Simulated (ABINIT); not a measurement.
The system is TaF3.

```
CELL_PARAMETERS angstrom
3.90120 0.00000 0.00000
0.00000 3.90120 0.00000
0.00000 0.00000 3.90120
ATOMIC_POSITIONS crystal
Ta 0.00000 0.00000 0.00000
F 0.00000 0.00000 0.50000
F 0.00000 0.50000 0.00000
F 0.50000 0.00000 0.00000
```

Base run:

```yaml
Program: ABINIT 10.8.3 (patched build)
Functional: LDA
Potentials_or_basis: JTH PAW PBE v2.0
Cutoff: 626 eV
k_mesh: 7 × 7 × 7
Occupations: fermi-dirac, width 0.05 eV
Spin: no spin polarisation
Hubbard_terms: Ta d U = 4 eV
```

Its results: band gap on the k mesh none (metal or under the smearing width); pressure 19.7 GPa.

The run is repeated on the same cell with these changes: hubbard terms from Ta d U = 4 eV to Ta d U = 2 eV. What comes out?

Band gap on the k mesh none (metal or under the smearing width); pressure 17.5 GPa.

Caveats: the PAW data sets were made with another functional, which shifts forces and pressure a little; U without spin polarisation on a metal has little footing.

Not every run made on this cell is shown here.

Time and hardware: of two timed runs behind this (LDA+U single point; inputs of 4 atoms), the shorter needed 37 s of wall time and the longer 38 s, on one thread of Arm Neoverse V1. Launch command: `abinit run.abi > log 2>&1`. The hosts were shared with other jobs, which can slow a run.
